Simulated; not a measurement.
The system is HgTe.

```
CELL_PARAMETERS angstrom
4.65544 0.00000 0.00000
-2.32772 4.03173 0.00000
0.00000 0.00000 10.42319
ATOMIC_POSITIONS crystal
Hg 0.68386 0.00000 0.33333
Hg 0.00000 0.68386 0.66667
Hg 0.31614 0.31614 0.00000
Te 0.51443 0.00000 0.83333
Te 0.00000 0.51443 0.16667
Te 0.48557 0.48557 0.50000
```

Measurements of this composition are mostly on another form, of space group No. 216.

Base run:

* Program: an electronic-structure code
* Functional: PBEsol
* Potentials or basis: built-in PAW
* Cutoff: 420 eV
* Density cutoff: 1680 eV
* k mesh: 7 × 7 × 3
* Occupations: fermi-dirac, width 0.05 eV
* Spin: no spin polarisation

Its results: band gap on the k mesh 0.63 eV, indirect (least direct gap 0.78 eV); pressure -1.7 GPa; largest force 0.032 eV/Å.

Task: The run is repeated on the same cell with these changes: functional from PBEsol to LDA. What comes out?

Result: Band gap on the k mesh 0.60 eV, indirect (least direct gap 0.74 eV); pressure -3.2 GPa; largest force 0.121 eV/Å.

LDA binds more tightly than PBEsol, so the same cell stands under less pressure.

Caveats: spin-orbit coupling is left out, which moves the levels of the heavy elements; the PAW data sets come from PBE, with cores solved anew for the run's functional, which leaves a small shift of forces and pressure.

Not every run made on this cell is shown here.

Wall-clock times with 6 atoms in the input: PBEsol band structure, 64 s; LDA band structure, 1.9 min. They ran on one thread of Intel Xeon at 2.3 GHz. Launch command: `dft run input.yaml --threads 1 --pin off --max-ram 3584MiB --backend cpu --events-out ev --progress --plain --runs-dir out`. This isn't a like-for-like benchmark. The hosts were shared, so the times are rough. The program was a development build.
